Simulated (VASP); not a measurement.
# GaSe in VASP: notebook

Runs on GaSe. Level: PBE. Tasks: single point.

Program: VASP 6.6.1. These are calculated values, not measurements. Logs are shortened: lines on timing, memory, paths and dates and some standing lists are left out, and cuts for length are marked.

### Step 1. The structure

The cell holds a slab with vacuum, 4 atoms: a = 3.742 Å, b = 3.742 Å, c = 14.776 Å, α = 90.00°, β = 90.00°, γ = 120.00°.

### Step 2. Single point, PBE

Contents of INCAR:

```
SYSTEM = GaSe
PREC = Accurate
ENCUT = 460
EDIFF = 1E-7
ISMEAR = 0
SIGMA = 0.05
LREAL = .False.
LASPH = .True.
NELM = 120
ALGO = Normal
ISIF = 2
LWAVE = .False.
LCHARG = .False.
LDIPOL = .True.
IDIPOL = 3
DIPOL = 0.5 0.5 0.500
GGA = PE
NBANDS = 31
LVHAR = .True.
LVACPOTAV = .True.
```

Contents of KPOINTS:

```
Automatic mesh
0
Gamma
  7 7 1
  0 0 0
```

Contents of POSCAR:

```
GaSe
1.0
    3.7420000000      0.0000000000      0.0000000000
   -1.8710000000      3.2406670600      0.0000000000
    0.0000000000      0.0000000000     14.7757000000
Se Ga
2 2
Direct
    0.3333333333      0.6666666667      0.3383934433
    0.3333333333      0.6666666667      0.6616065567
    0.6666666667      0.3333333333      0.4213514757
    0.6666666667      0.3333333333      0.5786485243
```

Potentials or basis: VASP PAW PBE potentials, release 64 (Se, Ga_d).

On the command line:

```console
$ cat potpaw_PBE.64/Se/POTCAR potpaw_PBE.64/Ga_d/POTCAR > POTCAR
$ mpirun -np 1 vasp_std > vasp.out
```

OUTCAR:

```text
SYSTEM = GaSe
   PREC = Accurate
   ENCUT = 460
   EDIFF = 1E-7
   ISMEAR = 0
   LREAL = .False.
   LASPH = .True.
   NELM = 120
   ISIF = 2
   GGA = PE

 Found      8 irreducible k-points:

 Following reciprocal coordinates:
            Coordinates               Weight
  0.000000  0.000000  0.000000      1.000000
  0.142857  0.000000  0.000000      6.000000
  0.285714  0.000000  0.000000      6.000000
  0.428571  0.000000  0.000000      6.000000
  0.142857  0.142857  0.000000      6.000000
  0.285714  0.142857  0.000000     12.000000
   k-points           NKPTS =      8   k-points in BZ     NKDIM =      8   number of bands    NBANDS=     31
   number of dos      NEDOS =    301   number of ions     NIONS =      4
   total plane-waves  NPLWV =  84672
   dimension x,y,z NGX =    28 NGY =   28 NGZ =  108
   dimension x,y,z NGXF=    56 NGYF=   56 NGZF=  216
   ions per type =               2   2
   NGX,Y,Z   is equivalent  to a cutoff of  12.44, 12.44, 12.15 a.u.
   NGXF,Y,Z  is equivalent  to a cutoff of  24.88, 24.88, 24.30 a.u.
 SYSTEM =  GaSe
   PREC   = accura    normal or accurate (medium, high low for compatibility)
   ISTART =      0    job   : 0-new  1-cont  2-samecut
   ICHARG =      2    charge: 1-file 2-atom 10-const
   ISPIN  =      1    spin polarized calculation?
   LNONCOLLINEAR =      F non collinear calculations
   LSORBIT =      F    spin-orbit coupling
   LASPH  =      T    aspherical Exc in radial PAW
   ENCUT  =  460.0 eV  33.81 Ry    5.81 a.u.   6.54  6.54 25.84*2*pi/ulx,y,z
   NELM   =    120;   NELMIN=  2; NELMDL= -5     # of ELM steps
   EDIFF  = 0.1E-06   stopping-criterion for ELM
   LREAL  =      F    real-space projection
   EDIFFG = 0.1E-05   stopping-criterion for IOM
   NSW    =      0    number of steps for IOM
   IBRION =     -1    ionic relax: 0-MD 1-quasi-New 2-CG
   NFREE  =      0    steps in history (QN), initial steepest desc. (CG)
   ISIF   =      2    stress and relaxation
   ISYM   =      2    0-nonsym 1-usesym 2-fastsym
   POTIM  = 0.5000    time-step for ionic-motion
   TEBEG  =    0.0;   TEEND  =   0.0 temperature during run
   PSTRESS=    0.0 pullay stress
   NELECT =      38.0000    total number of electrons
   NUPDOWN=      -1.0000    fix difference up-down
   EMIN   =  10.00;   EMAX   =-10.00  energy-range for DOS
   EFERMI =   0.00;   METHOD = LEGACY
   ISMEAR =     0;   SIGMA  =   0.05  broadening in eV -4-tet -1-fermi 0-gaus
   EFERMI_NEDOS =   21; number of points for ismear=-14 and -15
   IALGO  =     38    algorithm
   IMIX   =      4    mixing-type and parameters
     AMIX     =   0.40;   BMIX     =  1.00
     AMIX_MAG =   1.60;   BMIX_MAG =  1.00
  volume/ion in A,a.u.               =      44.79       302.29
  Fermi-wavevector in a.u.,A,eV,Ry     =   0.976279  1.844900 12.967994  0.953121
  Thomas-Fermi vector in A             =   2.106885
   LORBIT       =      0    0 simple, 1 ext, 2 COOP (PROOUT), +10 PAW based schemes
   GGA     = PE    functional components
   LHFCALC =     F    Hartree Fock is set to
   AEXX    =    0.0000 exact exchange contribution
   IVDW    =     0    specifies the selected vdW correction
   LEPSILON=     F    determine dielectric tensor
   LRPA    =     F    only Hartree local field effects (RPA)
 non-spin polarized calculation
 Gauss-broadening in eV      SIGMA  =   0.05
  energy-cutoff  :      460.00
  volume of cell :      179.18
 maximum number of plane-waves:      4059
 NGX is ok and might be reduce to    28
   NGX = 13   NGY = 13   NGZ = 51

 dipolmoment           0.000000      0.000000     -0.000000 electrons x Angstroem

 number of electron      38.0000016 magnetization

 dipolmoment           0.000000      0.000000      0.000000 electrons x Angstroem

 Free energy of the ion-electron system (eV)
  ---------------------------------------------------
  ext. energy  EPLUGINS =         0.00000000
  ---------------------------------------------------
  free energy    TOTEN  =       -15.06828851 eV

  energy without entropy =      -15.06828851  energy(sigma->0) =      -15.06828851

 E-fermi :  -1.1070     XC(G=0):  -5.6598

 val. band max:       -1.3775956276   @ k =   0.1429   0.0000   0.0000
 cond. band min:       1.0141385861   @ k =   0.0000   0.0000   0.0000
 fundamental gap:      2.3917342137
 Fermi energy:        -1.1070446984

 k-point     1 :       0.0000    0.0000    0.0000
  band No.  band energies     occupation
      1     -15.7242      2.00000
      2     -15.5409      2.00000
      3     -15.5409      2.00000
      4     -15.4594      2.00000
      5     -15.4594      2.00000
      6     -15.4323      2.00000
[... 23 lines left out ...]
     30       8.1111      0.00000
     31       8.8625      0.00000

 k-point     2 :       0.1429    0.0000    0.0000
  band No.  band energies     occupation
      1     -15.7213      2.00000
      2     -15.5865      2.00000
      3     -15.5414      2.00000
      4     -15.4748      2.00000
      5     -15.4664      2.00000
      6     -15.4512      2.00000
[... 23 lines left out ...]
     30       7.8450      0.00000
     31       8.6992      0.00000

 k-point     3 :       0.2857    0.0000    0.0000
  band No.  band energies     occupation
      1     -15.7167      2.00000
      2     -15.6602      2.00000
      3     -15.5471      2.00000
      4     -15.5435      2.00000
      5     -15.4773      2.00000
      6     -15.4316      2.00000
[... 23 lines left out ...]
     30       7.9069      0.00000
     31       8.8809      0.00000

 k-point     4 :       0.4286    0.0000    0.0000
  band No.  band energies     occupation
      1     -15.7232      2.00000
      2     -15.6942      2.00000
      3     -15.5904      2.00000
      4     -15.5458      2.00000
      5     -15.4853      2.00000
      6     -15.4151      2.00000
[... 23 lines left out ...]
     30       8.3525      0.00000
     31       8.7871      0.00000

 k-point     5 :       0.1429    0.1429    0.0000
  band No.  band energies     occupation
      1     -15.7172      2.00000
      2     -15.6413      2.00000
      3     -15.5446      2.00000
      4     -15.5284      2.00000
      5     -15.4719      2.00000
      6     -15.4400      2.00000
[... 23 lines left out ...]
     30       7.7979      0.00000
     31       8.8323      0.00000

 k-point     6 :       0.2857    0.1429    0.0000
  band No.  band energies     occupation
      1     -15.7162      2.00000
      2     -15.6880      2.00000
      3     -15.5786      2.00000
      4     -15.5501      2.00000
      5     -15.4772      2.00000
      6     -15.4259      2.00000
[... 23 lines left out ...]
     30       7.8594      0.00000
     31       8.9876      0.00000

 [... further k-points ...]
[... 5 lines left out ...]
  --------------------------------------------------------------------------------------
  -------------------------------------------------------------------------------------
  Total        1.0892761      1.0892761      2.3443860      0.0000000      0.0000000      0.0000000
  in kB        9.7400749      9.7400749     20.9630004      0.0000000      0.0000000      0.0000000
  external PRESSURE =      13.4810501 kB  Pullay stress =       0.0000000 kB

 VOLUME and BASIS-vectors are now :
 -----------------------------------------------------------------------------
  energy-cutoff  :      460.00
  volume of cell :      179.18
      direct lattice vectors                 reciprocal lattice vectors
     3.742000000  0.000000000  0.000000000     0.267236772  0.154289222  0.000000000
    -1.871000000  3.240667060  0.000000000     0.000000000  0.308578444  0.000000000
     0.000000000  0.000000000 14.775700000     0.000000000  0.000000000  0.067678689

 POSITION                                       TOTAL-FORCE (eV/Angst)
 -----------------------------------------------------------------------------------
     -0.00000      2.16044      5.00000        -0.000000      0.000000      0.112669
     -0.00000      2.16044      9.77570        -0.000000      0.000000     -0.112669
      1.87100      1.08022      6.22576         0.000000     -0.000000     -1.260176
      1.87100      1.08022      8.54994         0.000000     -0.000000      1.260176
 -----------------------------------------------------------------------------------
    total drift:                               -0.000002      0.000001      0.000000

  FREE ENERGIE OF THE ION-ELECTRON SYSTEM (eV)
  ---------------------------------------------------
  free  energy   TOTEN  =       -15.0682885099 eV

  energy  without entropy=      -15.0682885099  energy(sigma->0) =      -15.06828851

 vacuum level on the upper side and lower side of the slab         4.587         4.587
```

Run time: 53 s. Hardware: 1 thread of Intel Xeon Platinum 8259CL at 2.50GHz (Skylake/Cascade Lake), shared host; peak memory 0.27 GiB.

These settings aren't checked as converged: the numbers below hold their error.

Results:

```
Free energy                            : -15.0683 eV
Largest force                          : 1.260 eV/Å
Band gap on the k mesh                 : 2.39 eV, indirect (least direct gap 2.48 eV)
Ionisation potential of the upper face : 5.96 eV
```

### Step 3. Single point, PBE

This run uses another cell than the first one, of 50.86 Å³/atom, 1.135 times its volume.

INCAR: that of step 2 with these lines changed.

```diff
@@ -5,3 +5,3 @@
 ISMEAR = 0
-SIGMA = 0.05
+SIGMA = 0.3
 LREAL = .False.
```

KPOINTS is that of step 2.

Contents of POSCAR:

```
GaSe
1.0
    3.7420000000      0.0000000000      0.0000000000
   -1.8710000000      3.2406670600      0.0000000000
    0.0000000000      0.0000000000     16.7757000000
Se Ga
2 2
Direct
    0.3333333333      0.6666666667      0.3576601871
    0.3333333333      0.6666666667      0.6423398129
    0.6666666667      0.3333333333      0.4307279577
    0.6666666667      0.3333333333      0.5692720423
```

Potentials or basis: VASP PAW PBE potentials, release 64 (Se, Ga_d).

On the command line:

```console
$ cat potpaw_PBE.64/Se/POTCAR potpaw_PBE.64/Ga_d/POTCAR > POTCAR
$ mpirun -np 1 vasp_std > vasp.out
```

It took 60 s on 1 thread of Intel Xeon Platinum 8259CL at 2.50GHz (Skylake/Cascade Lake), shared host; peak memory 0.29 GiB.

The run converged, but some of its settings lie outside the range that counts as converged, so its numbers aren't taken as properties of the slab.

What came out:

```
Free energy                            : -15.0684 eV
Largest force                          : 1.259 eV/Å
Band gap on the k mesh                 : 2.39 eV, indirect (least direct gap 2.48 eV)
Ionisation potential of the upper face : 5.97 eV
```

### Step 4. Single point, PBE

This run uses another cell than the first one, of 50.86 Å³/atom, 1.135 times its volume.

INCAR: that of step 3 with these lines changed.

```diff
@@ -3,5 +3,5 @@
 ENCUT = 460
-EDIFF = 1E-7
+EDIFF = 0.001
 ISMEAR = 0
-SIGMA = 0.3
+SIGMA = 0.05
 LREAL = .False.
```

KPOINTS is that of step 3.

POSCAR is that of step 3.

Potentials or basis: VASP PAW PBE potentials, release 64 (Se, Ga_d).

On the command line:

```console
$ cat potpaw_PBE.64/Se/POTCAR potpaw_PBE.64/Ga_d/POTCAR > POTCAR
$ mpirun -np 1 vasp_std > vasp.out
```

OUTCAR:

```text
SYSTEM = GaSe
   PREC = Accurate
   ENCUT = 460
   EDIFF = 0.001
   ISMEAR = 0
   LREAL = .False.
   LASPH = .True.
   NELM = 120
   ISIF = 2
   GGA = PE

 Found      8 irreducible k-points:

 Following reciprocal coordinates:
            Coordinates               Weight
  0.000000  0.000000  0.000000      1.000000
  0.142857  0.000000  0.000000      6.000000
  0.285714  0.000000  0.000000      6.000000
  0.428571  0.000000  0.000000      6.000000
  0.142857  0.142857  0.000000      6.000000
  0.285714  0.142857  0.000000     12.000000
   k-points           NKPTS =      8   k-points in BZ     NKDIM =      8   number of bands    NBANDS=     31
   number of dos      NEDOS =    301   number of ions     NIONS =      4
   total plane-waves  NPLWV =  94080
   dimension x,y,z NGX =    28 NGY =   28 NGZ =  120
   dimension x,y,z NGXF=    56 NGYF=   56 NGZF=  240
   ions per type =               2   2
   NGX,Y,Z   is equivalent  to a cutoff of  12.44, 12.44, 11.89 a.u.
   NGXF,Y,Z  is equivalent  to a cutoff of  24.88, 24.88, 23.78 a.u.
 SYSTEM =  GaSe
   PREC   = accura    normal or accurate (medium, high low for compatibility)
   ISTART =      0    job   : 0-new  1-cont  2-samecut
   ICHARG =      2    charge: 1-file 2-atom 10-const
   ISPIN  =      1    spin polarized calculation?
   LNONCOLLINEAR =      F non collinear calculations
   LSORBIT =      F    spin-orbit coupling
   LASPH  =      T    aspherical Exc in radial PAW
[... 53 lines left out ...]

 E-fermi :  -1.7609     XC(G=0):  -5.1484

 val. band max:       -1.9937839797   @ k =   0.1429   0.0000   0.0000
 cond. band min:       0.3892129993   @ k =   0.0000   0.0000   0.0000
 fundamental gap:      2.3829969790
 Fermi energy:        -1.7609356055

 k-point     1 :       0.0000    0.0000    0.0000
  band No.  band energies     occupation
      1     -16.3556      2.00000
      2     -16.1744      2.00000
      3     -16.1744      2.00000
      4     -16.0949      2.00000
      5     -16.0949      2.00000
      6     -16.0681      2.00000
[... 193 lines left out ...]
     30       7.0382      0.00000
     31       7.8106      0.00000

 [... further k-points ...]
[... 5 lines left out ...]
  --------------------------------------------------------------------------------------
  -------------------------------------------------------------------------------------
  Total        1.4480812      1.4480812      3.1210075      0.0000000      0.0000000     -0.0000000
  in kB       11.4047209     11.4047209     24.5802643      0.0000000      0.0000000     -0.0000000
  external PRESSURE =      15.7965687 kB  Pullay stress =       0.0000000 kB

 VOLUME and BASIS-vectors are now :
 -----------------------------------------------------------------------------
  energy-cutoff  :      460.00
  volume of cell :      203.43
      direct lattice vectors                 reciprocal lattice vectors
     3.742000000  0.000000000  0.000000000     0.267236772  0.154289222  0.000000000
    -1.871000000  3.240667060  0.000000000     0.000000000  0.308578444  0.000000000
     0.000000000  0.000000000 16.775700000     0.000000000  0.000000000  0.059610031

 POSITION                                       TOTAL-FORCE (eV/Angst)
 -----------------------------------------------------------------------------------
     -0.00000      2.16044      6.00000         0.000000      0.000000      0.110035
     -0.00000      2.16044     10.77570         0.000000      0.000000     -0.110035
      1.87100      1.08022      7.22576        -0.000000     -0.000000     -1.274565
      1.87100      1.08022      9.54994        -0.000000      0.000000      1.274565
 -----------------------------------------------------------------------------------
    total drift:                               -0.000006      0.000003      0.000000

  FREE ENERGIE OF THE ION-ELECTRON SYSTEM (eV)
  ---------------------------------------------------
  free  energy   TOTEN  =       -15.0683991720 eV

  energy  without entropy=      -15.0683991720  energy(sigma->0) =      -15.06839917

 vacuum level on the upper side and lower side of the slab         4.088         4.088
```

Wall time 30 s (1 thread of Intel Xeon Platinum 8259CL at 2.50GHz (Skylake/Cascade Lake), shared host); peak memory 0.28 GiB.

The run converged, but some of its settings lie outside the range that counts as converged, so its numbers aren't taken as properties of the slab.

Results:

```
Free energy                            : -15.0684 eV
Largest force                          : 1.275 eV/Å
Band gap on the k mesh                 : 2.38 eV, indirect (least direct gap 2.47 eV)
Ionisation potential of the upper face : 6.08 eV
```
